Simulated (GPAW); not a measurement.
# CuO (Cccm) in GPAW: notebook

One crystal, CuO, is run at these levels: LDA+U; tasks: single point.

Everything below comes from runs of GPAW 26.7.0. Logs are shortened: lines on timing, memory, paths and dates and some standing lists are left out, and cuts for length are marked. The log counts tension as positive stress, the text compression.

## Step 1: Starting point

Symmetry: Cccm, No. 66, orthorhombic system. The conventional cell has a = 3.982 Å, b = 4.307 Å, c = 5.156 Å, α = 90.00°, β = 90.00°, γ = 90.00°. Cu (site symmetry 2/m) is surrounded by 4 O at 1.95 Å. O (site symmetry 222) is surrounded by 4 Cu at 1.95 Å.

Measurements of this composition are mostly on another form, of space group No. 15.

## Step 2: Single point, LDA+U

Input file run.py:

```python
from ase import Atoms
from ase.dft.bandgap import bandgap
from ase.io import write
from ase.units import GPa
from gpaw import GPAW, PW

atoms = Atoms(['Cu', 'Cu', 'O', 'O'],
              cell=[[1.990968, -2.15355, 0.0],
                    [1.990968, 2.15355, 0.0],
                    [0.0, 0.0, 5.155928]],
              scaled_positions=[[0.5, 0.0, 0.0],
                                [0.0, 0.5, 0.5],
                                [0.5, 0.5, 0.25],
                                [0.5, 0.5, 0.75]],
              pbc=True)

calc = GPAW(mode=PW(800),
            xc='LDA',
            kpts={'size': (9, 9, 5), 'gamma': True},
            occupations={'name': 'fermi-dirac', 'width': 0.05},
            setups={'Cu': ':d,4.0'},
            nbands=33,
            convergence={'density': 1e-05, 'energy': 1e-05},
            maxiter=150,
            txt='gpaw.txt')
atoms.calc = calc
energy = atoms.get_potential_energy()
forces = atoms.get_forces()
stress = atoms.get_stress()
calc.write('gs.gpw')
write('result.traj', atoms)
print(f'Energy: {energy:.6f} eV')
print('Forces (eV/A):')
print(forces.round(4))
print('Stress (GPa):', (stress / GPa).round(3))
print('Fermi level:', round(calc.get_fermi_level(), 4), 'eV')
print(f'Gap: {bandgap(calc)[0]:.4f} eV, direct: {bandgap(calc, direct=True)[0]:.4f} eV')
```

Potentials or basis: the program's PAW data sets (release 1.2.1) made for this functional, pw.

Started as:

```sh
$ OMP_NUM_THREADS=1 python run.py
```

gpaw.txt:

```text
__  _  _
 | _ |_)|_||  |
 |__||  | ||/\| - 26.7.0

Input parameters:
  mode=PW(ecut=800.0),
  convergence={'density': 1e-05, 'energy': 1e-05},
  kpts=MonkhorstPack(size=(9, 9, 5), gamma=True),
  maxiter=150,
  nbands=33,
  occupations=Occupations(name='fermi-dirac', width=0.05),
  setups={'Cu': ':d,4.0'},
  xc=XC(name='LDA')

Diagonalizing LCAO Hamiltonian
Converting LCAO to pw mode

         CO

          O

       Cu

Atoms  # Å, Bohr magnetons
|   | symbol |        x |         y |        z |    initial magnetic moments |
|---|--------|----------|-----------|----------|-----------------------------|
| 0 |     Cu | 0.995484 | -1.076775 | 0.000000 | ( 0.0000,  0.0000,  0.0000) |
| 1 |     Cu | 0.995484 |  1.076775 | 2.577964 | ( 0.0000,  0.0000,  0.0000) |
| 2 |      O | 1.990968 |  0.000000 | 1.288982 | ( 0.0000,  0.0000,  0.0000) |
| 3 |      O | 1.990968 |  0.000000 | 3.866946 | ( 0.0000,  0.0000,  0.0000) |

Unit cell  # Å
| periodic |        x |         y |        z |  lengths |    angles |
|----------|----------|-----------|----------|----------|-----------|
|      yes | 1.990968 | -2.153550 | 0.000000 | 2.932871 | 90.000000 |
|      yes | 1.990968 |  2.153550 | 0.000000 | 2.932871 | 90.000000 |
|      yes | 0.000000 |  0.000000 | 5.155928 | 5.155928 | 94.492917 |

Number of symmetries: 4
Symmetry operations  # r_c * U_cc + t_c -> r_c
|   | kind |            matrix            |
|---|------|------------------------------|
| 0 |  E   |  1, 0, 0,  0, 1, 0,  0, 0, 1 |
| 1 |  σ   |  1, 0, 0,  0, 1, 0,  0, 0,-1 |
| 2 |  C2  | -1, 0, 0,  0,-1, 0,  0, 0, 1 |
| 3 |  i   | -1, 0, 0,  0,-1, 0,  0, 0,-1 |

BZ-sampling:
  Number of BZ points: 405
  Number of IBZ points: 123

  Monkhorst-Pack size: [9, 9, 5]
  Monkhorst-Pack shift: [0, 0, 0]

K-points  # in reciprocal-cell coordinates
|     |                                coordinates |     weight |
|-----|--------------------------------------------|------------|
|   0 | (  0.00000000,   0.00000000,   0.00000000) | 0.00246914 |
|   1 | (  0.00000000,   0.00000000,   0.20000000) | 0.00493827 |
|   2 | (  0.00000000,   0.00000000,   0.40000000) | 0.00493827 |
|   3 | (  0.00000000,   0.11111111,   0.00000000) | 0.00493827 |
|   4 | (  0.00000000,   0.11111111,   0.20000000) | 0.00987654 |
|   5 | (  0.00000000,   0.11111111,   0.40000000) | 0.00987654 |
|   6 | (  0.00000000,   0.22222222,   0.00000000) | 0.00493827 |
|   7 | (  0.00000000,   0.22222222,   0.20000000) | 0.00987654 |
|   8 | (  0.00000000,   0.22222222,   0.40000000) | 0.00987654 |
|   9 | (  0.00000000,   0.33333333,   0.00000000) | 0.00493827 |
| ... |                                            |            |
| 122 | (  0.44444444,   0.44444444,   0.40000000) | 0.00987654 |

Plane wave coefficients: 2289
Cutoff: 800.0 eV

Spin-components: 1 (collinear spins)
Bands:           33
Projectors:      22
Spin-degeneracy: 2
Datatype:        complex128

Parallelization:
  kpt:    1
  domain: 1
  band:   1

Density:
  Valence electrons: 34.0
  Components: 1
  Grid points: [20 20 35]
  Charge: 0.0  # |e|

Potential:
  Grid points: [20 20 35]

species:
  Cu:
    name:    Copper
    Z:       29.0
    valence: 11
    core:    18
    charge:  0.0  # [|e|]
    Hubbard: {U: 4.0,  # eV
              l: 2,
              scale: True}
    compensation charges:
      type: gauss
      rc: 0.33  # [Å]
      lmax: 2
    cutoffs:
      filter: 2.06  # [Å]
      core: 2.43  # [Å]
    projectors
    | kind |    occ | energy [eV] | rcut [Å] |
    |------|--------|-------------|----------|
    |   4s |  1.000 |      -4.857 |    1.164 |
    |   4p |  0.000 |      -0.783 |    1.164 |
    |   3d | 10.000 |      -5.324 |    1.058 |
    |    s |        |      22.354 |    1.164 |
    |    p |        |      26.429 |    1.164 |
    |    d |        |      21.887 |    1.058 |

    Using partial waves for Cu as LCAO basis

  O:
    name:    Oxygen
    Z:       8.0
    valence: 6
    core:    2
    charge:  0.0  # [|e|]
    compensation charges:
      type: gauss
      rc: 0.21  # [Å]
      lmax: 2
    cutoffs:
      filter: 1.17  # [Å]
      core: 0.83  # [Å]
    projectors
    | kind |    occ | energy [eV] | rcut [Å] |
    |------|--------|-------------|----------|
    |   2s |  2.000 |     -23.752 |    0.688 |
    |   2p |  4.000 |      -9.195 |    0.598 |
    |    s |        |       3.459 |    0.688 |
    |    p |        |      18.016 |    0.598 |
    |    d |        |       0.000 |    0.619 |

    Using partial waves for O as LCAO basis

Reference energy: -93958.010232  # eV

eigensolver:
  PPCG
  Converge bands: occupied
  niter=2

density mixing:
  MSR1-Mixer
  Pratt-step length: 0.05
  Maximum mixing coefficient: 0.75
  Old densities: 10
  SVD Regularization: 0.005
  Good broyden scale: 1.0
  Trust region scale: 1.0
  Backstep threshold: 4.0
  History deletion threshold: 6.0
  Fourier metric: weight=20.0, sigma=0.015

occupation numbers:
  Fermi-Dirac:
    width: 0.0500  # eV

poisson solver:
  ecut: 6400.0  # eV

xc functional:
  name: None

convergence criteria:
- Maximum integral of absolute [dens]ity change: 1e-05 electrons / valence electron
- Maximum [total energy] change in last 3 cyles: 1e-05 eV / valence electron
- Maximum integral of absolute [eigenst]ate change: 4e-08 eV^2 / valence electron
maximum number of iterations: 150

SCF iterations
|iter     | |      energy | eigst |  dens |
|---------|-|-------------|-------|-------|
|iter:   1| |  -26.183929 | +0.12 |       |
|iter:   2| |  -24.761357 | -1.89 | -0.97 |
|iter:   3| |  -22.780337 | -1.32 | -1.05 |
|iter:   4| |  -22.756046 | -3.11 | -1.62 |
|iter:   5| |  -22.755069 | -3.21 | -1.79 |
|iter:   6| |  -22.764593 | -3.26 | -2.20 |
|iter:   7| |  -22.748629 | -3.73 | -2.15 |
|iter:   8| |  -22.748687 | -5.64 | -3.05 |
|iter:   9| |  -22.748748c| -5.52 | -3.20 |
|iter:  10| |  -22.748748c| -7.72c| -4.51 |
|iter:  11| |  -22.748748c| -8.84c| -4.99 |
|iter:  12| |  -22.748748c| -9.18c| -5.83c|

Converged in 12 steps
Energy contributions relative to reference atoms: (reference = -93958.010232)

Energy contributions:
  Kinetic:          17.131295
  Coulomb:         -21.190103
  Zero:              0.501801
  External:          0.000000
  Xc:              -19.182080
  Entropy:          -0.019322
  Spinorbit:         0.000000
  ----------------------------
  Free energy:     -22.758409
  Extrapolated:    -22.748748

dipole moment: (-8.587234, -0.000000, -11.119004)  # |e|*Ang

Fermi level: 4.853
Eigenvalues  # (at kpt = [0.000, 0.000, 0.000])
| band index |      eig [eV] | occ [0-2] |
|------------|---------------|-----------|
|          0 |       -14.393 |     2.000 |
|        ... |               |           |
|          8 |         1.574 |     2.000 |
|          9 |         1.609 |     2.000 |
|         10 |         1.645 |     2.000 |
|         11 |         1.687 |     2.000 |
|         12 |         1.696 |     2.000 |
|         13 |         1.710 |     2.000 |
[... 8 lines left out ...]
|         22 |        19.641 |     0.000 |
|         23 |        19.762 |     0.000 |
|        ... |               |           |
|         32 |        29.037 |     0.000 |

No gap
No difference between direct/indirect transitions

Forces  # eV/Ang
|       x |       y |        z |
|---------|---------|----------|
| 0.00000 | 0.00000 |  0.00000 |  # Cu   0
| 0.00000 | 0.00000 |  0.00000 |  # Cu   1
| 0.00000 | 0.00000 | -0.00006 |  # O    2
| 0.00000 | 0.00000 |  0.00006 |  # O    3

Stress tensor  # eV/Ang^3
|        x |        y |        z |
|----------|----------|----------|
| 0.058717 | 0.000000 | 0.000000 |
| 0.000000 | 0.067772 | 0.000000 |
| 0.000000 | 0.000000 | 0.081468 |

# Writing to gs.gpw (mode='')
```

Run time: 2.4 min. Hardware: 1 thread of Arm Neoverse V2, shared host; peak memory 0.36 GiB.

What came out:

```yaml
Free_energy: -22.7584 eV
Pressure: -11.1 GPa
Band_gap_on_the_k_mesh: none (metal or under the smearing width)
```

Caveat: with this Cu data set, volumes or pressures lay over 1.5 % or 2 GPa off other programs in two to four cells of ten; the run has no spin polarisation; U without spin polarisation on a metal has little footing.

## Step 3: Single point, LDA+U

run.py: that of step 2 with these lines changed.

```diff
@@ -20,3 +20,3 @@
             occupations={'name': 'fermi-dirac', 'width': 0.05},
-            setups={'Cu': ':d,4.0'},
+            setups={'Cu': ':d,5.0'},
             nbands=33,
```

Potentials or basis: the program's PAW data sets (release 1.2.1) made for this functional, pw.

Started as:

```sh
$ OMP_NUM_THREADS=1 python run.py
```

Run time: 2.5 min. Hardware: 1 thread of Arm Neoverse V2, shared host; peak memory 0.36 GiB.

The run converged. Its results:

```yaml
Free_energy: -22.6206 eV
Pressure: -11.2 GPa
Band_gap_on_the_k_mesh: none (metal or under the smearing width)
```

Stress tensor (GPa, compression positive):
```
 -9.55   0.00   0.00
  0.00 -10.87   0.00
  0.00   0.00 -13.05
```

Levels at points of the mesh, in eV from the Fermi level:
```
           k point  band 15  band 16  band 17  band 18  band 19  band 20
(0.00, 0.00, 0.00)    -2.75    -2.15     0.61     0.81     1.57     6.49
```

Caveat: with this Cu data set, volumes or pressures lay over 1.5 % or 2 GPa off other programs in two to four cells of ten; the run has no spin polarisation; U without spin polarisation on a metal has little footing.

## Step 4: Single point, LDA+U

run.py: that of step 3 with these lines changed.

```diff
@@ -20,3 +20,3 @@
             occupations={'name': 'fermi-dirac', 'width': 0.05},
-            setups={'Cu': ':d,5.0'},
+            setups={'Cu': ':d,6.0'},
             nbands=33,
```

Potentials or basis: the program's PAW data sets (release 1.2.1) made for this functional, pw.

Started as:

```sh
$ OMP_NUM_THREADS=1 python run.py
```

gpaw.txt:

```text
__  _  _
 | _ |_)|_||  |
 |__||  | ||/\| - 26.7.0

Input parameters:
  mode=PW(ecut=800.0),
  convergence={'density': 1e-05, 'energy': 1e-05},
  kpts=MonkhorstPack(size=(9, 9, 5), gamma=True),
  maxiter=150,
  nbands=33,
  occupations=Occupations(name='fermi-dirac', width=0.05),
  setups={'Cu': ':d,6.0'},
  xc=XC(name='LDA')

Diagonalizing LCAO Hamiltonian
Converting LCAO to pw mode

         CO

          O

       Cu

Atoms  # Å, Bohr magnetons
|   | symbol |        x |         y |        z |    initial magnetic moments |
|---|--------|----------|-----------|----------|-----------------------------|
| 0 |     Cu | 0.995484 | -1.076775 | 0.000000 | ( 0.0000,  0.0000,  0.0000) |
| 1 |     Cu | 0.995484 |  1.076775 | 2.577964 | ( 0.0000,  0.0000,  0.0000) |
| 2 |      O | 1.990968 |  0.000000 | 1.288982 | ( 0.0000,  0.0000,  0.0000) |
| 3 |      O | 1.990968 |  0.000000 | 3.866946 | ( 0.0000,  0.0000,  0.0000) |

Unit cell  # Å
| periodic |        x |         y |        z |  lengths |    angles |
|----------|----------|-----------|----------|----------|-----------|
|      yes | 1.990968 | -2.153550 | 0.000000 | 2.932871 | 90.000000 |
|      yes | 1.990968 |  2.153550 | 0.000000 | 2.932871 | 90.000000 |
|      yes | 0.000000 |  0.000000 | 5.155928 | 5.155928 | 94.492917 |

Number of symmetries: 4
Symmetry operations  # r_c * U_cc + t_c -> r_c
|   | kind |            matrix            |
|---|------|------------------------------|
| 0 |  E   |  1, 0, 0,  0, 1, 0,  0, 0, 1 |
| 1 |  σ   |  1, 0, 0,  0, 1, 0,  0, 0,-1 |
| 2 |  C2  | -1, 0, 0,  0,-1, 0,  0, 0, 1 |
[... 134 lines left out ...]
maximum number of iterations: 150

SCF iterations
|iter     | |      energy | eigst |  dens |
|---------|-|-------------|-------|-------|
|iter:   1| |  -24.965801 | +0.07 |       |
|iter:   2| |  -23.947608 | -2.03 | -1.01 |
|iter:   3| |  -22.488016 | -1.52 | -1.09 |
|iter:   4| |  -22.484135 | -3.19 | -1.63 |
|iter:   5| |  -22.494175 | -3.33 | -1.80 |
|iter:   6| |  -22.503211 | -3.72 | -2.32 |
|iter:   7| |  -22.497845 | -4.18 | -2.41 |
|iter:   8| |  -22.498164 | -5.89 | -3.05 |
|iter:   9| |  -22.498397 | -5.33 | -3.23 |
|iter:  10| |  -22.498398c| -7.32 | -4.33 |
|iter:  11| |  -22.498398c| -8.01c| -4.65 |
|iter:  12| |  -22.498398c| -8.82c| -5.58c|

Converged in 12 steps
Energy contributions relative to reference atoms: (reference = -93958.010232)

Energy contributions:
  Kinetic:          30.644874
  Coulomb:         -32.704673
  Zero:              0.461775
  External:          0.000000
  Xc:              -20.890754
  Entropy:          -0.019241
  Spinorbit:         0.000000
  ----------------------------
  Free energy:     -22.508019
  Extrapolated:    -22.498398

dipole moment: (-8.527497, -0.000000, -11.041654)  # |e|*Ang

Fermi level: 4.687
Eigenvalues  # (at kpt = [0.000, 0.000, 0.000])
| band index |      eig [eV] | occ [0-2] |
|------------|---------------|-----------|
|          0 |       -14.445 |     2.000 |
|        ... |               |           |
|          8 |         0.910 |     2.000 |
|          9 |         0.979 |     2.000 |
|         10 |         1.004 |     2.000 |
|         11 |         1.093 |     2.000 |
|         12 |         1.650 |     2.000 |
|         13 |         1.666 |     2.000 |
[... 8 lines left out ...]
|         22 |        19.704 |     0.000 |
|         23 |        19.832 |     0.000 |
|        ... |               |           |
|         32 |        28.901 |     0.000 |

No gap
No difference between direct/indirect transitions

Forces  # eV/Ang
|       x |       y |        z |
|---------|---------|----------|
| 0.00000 | 0.00000 |  0.00000 |  # Cu   0
| 0.00000 | 0.00000 |  0.00000 |  # Cu   1
| 0.00000 | 0.00000 | -0.00007 |  # O    2
| 0.00000 | 0.00000 |  0.00007 |  # O    3

Stress tensor  # eV/Ang^3
|        x |        y |        z |
|----------|----------|----------|
| 0.060429 | 0.000000 | 0.000000 |
| 0.000000 | 0.067920 | 0.000000 |
| 0.000000 | 0.000000 | 0.081559 |

# Writing to gs.gpw (mode='')
```

It took 2.4 min on 1 thread of Arm Neoverse V2, shared host; peak memory 0.36 GiB.

What came out:

```yaml
Free_energy: -22.5080 eV
Pressure: -11.2 GPa
Band_gap_on_the_k_mesh: none (metal or under the smearing width)
```

Levels at points of the mesh, in eV from the Fermi level:
```
           k point  band 13  band 14  band 15  band 16  band 17  band 18  band 19  band 20  band 21  band 22
(0.00, 0.00, 0.00)    -3.04    -3.02    -2.91    -2.09     0.61     0.81     1.61     6.57     7.55    13.49
```

Caveat: with this Cu data set, volumes or pressures lay over 1.5 % or 2 GPa off other programs in two to four cells of ten; the run has no spin polarisation; U without spin polarisation on a metal has little footing.

[end of part 1 of 2]
